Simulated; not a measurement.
The system is GeSe.

```
CELL_PARAMETERS angstrom
0.00000 2.80845 2.80845
2.80845 0.00000 2.80845
2.80845 2.80845 0.00000
ATOMIC_POSITIONS crystal
Se 0.50000 0.50000 0.50000
Ge 0.00000 0.00000 0.00000
```

Measurements of this composition are mostly on another form, of space group No. 62.

```yaml
Program: an electronic-structure code
Task: relaxation of cell and atoms
Functional: HSEsol
Potentials_or_basis: built-in PAW
Cutoff: "420 eV (not typed: the program's choice for these potentials)"
k_mesh: 4 × 4 × 4
Occupations: fermi-dirac, width 0.05 eV
Spin: no spin polarisation
```

At the start: volume 22.15 Å³/atom.

Q: How do energy, volume and symmetry change on relaxing?

A: It ends after 5 steps and the volume is 21.00 Å³/atom (-5.2 %); space group Fm-3m (No. 225, to 0.05 Å).

The path:
```csv
step,energy change (eV),largest force (eV/Å),volume (Å³)
1,0.0000,0.0000,44.30
2,-0.0197,0.0000,41.64
3,-0.0202,0.0000,42.17
4,-0.0204,0.0000,42.01
5,-0.0198,0.0000,42.01
```

Final structure:
```
Se Ge
1.0
     0.00000    2.75914    2.75914
     2.75914    0.00000    2.75914
     2.75914    2.75914    0.00000
Se Ge
1 1
Direct
  0.50000 0.50000 0.50000
  0.00000 0.00000 0.00000
```

Caveat: the k mesh is coarse (spacing up to 0.48 Å⁻¹), so the values aren't converged, least of all with exact exchange; the plane-wave basis is chosen anew once the cell has moved, so the energies of steps on either side of that aren't comparable; the PAW data sets come from PBE, with cores solved anew for the run's functional, which leaves a small shift of forces and pressure.

The HSEsol cell relaxation behind this (2 atoms in its input) needed 73 s of wall time on one NVIDIA H100 GPU, with 2 threads of AMD EPYC 7R13 (Zen 3). The host was shared, so the time is rough. The program was a development build.
